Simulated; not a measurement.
TiNi:

```
CELL_PARAMETERS angstrom
2.79989 0.00000 0.00000
-0.00131 4.17109 0.00000
-0.45186 -0.00906 4.64906
ATOMIC_POSITIONS crystal
Ni 0.02096 0.24946 0.17805
Ni 0.97904 0.75054 0.82195
Ti 0.56461 0.74955 0.28832
Ti 0.43539 0.25045 0.71168
```

The cell is a database's computed one.

Base run:

- Program: an electronic-structure code
- Functional: PBEsol
- Potentials or basis: all-electron LAPW, scalar-relativistic
- Cutoff: 272 eV
- Density cutoff: 1086 eV
- Basis error allowed: 0.002 eV/atom
- k mesh: 10 × 7 × 6
- Occupations: fermi-dirac, width 0.05 eV
- Spin: collinear spin, ferromagnetic start
- Starting moments: [1.0, 1.0, 1.0, 1.0] μB

Its results: pressure -6.5 GPa; net moment 0.00 μB per cell; largest force 0.257 eV/Å.

Problem. After a change of settings the same cell gave: pressure -3.7 GPa; net moment 0.00 μB per cell; largest force 0.314 eV/Å. Which change was it?
A. basis error allowed from 0.002 eV/atom to 0.001 eV/atom
B. functional from PBEsol to LDA
C. functional from PBEsol to r2SCAN

Solution. C.

Not every run made on this cell is shown here.

Wall times with 4 atoms in the input: LDA band structure, 88 s; PBEsol band structure, 96 s; PBEsol single point, 1.7 min; r2SCAN band structure, 2.8 min. They ran on 4 threads of Arm Neoverse V1 or Arm Neoverse V2. Each time covers all that its run computed. The hosts were shared with other jobs. The program was a development build.
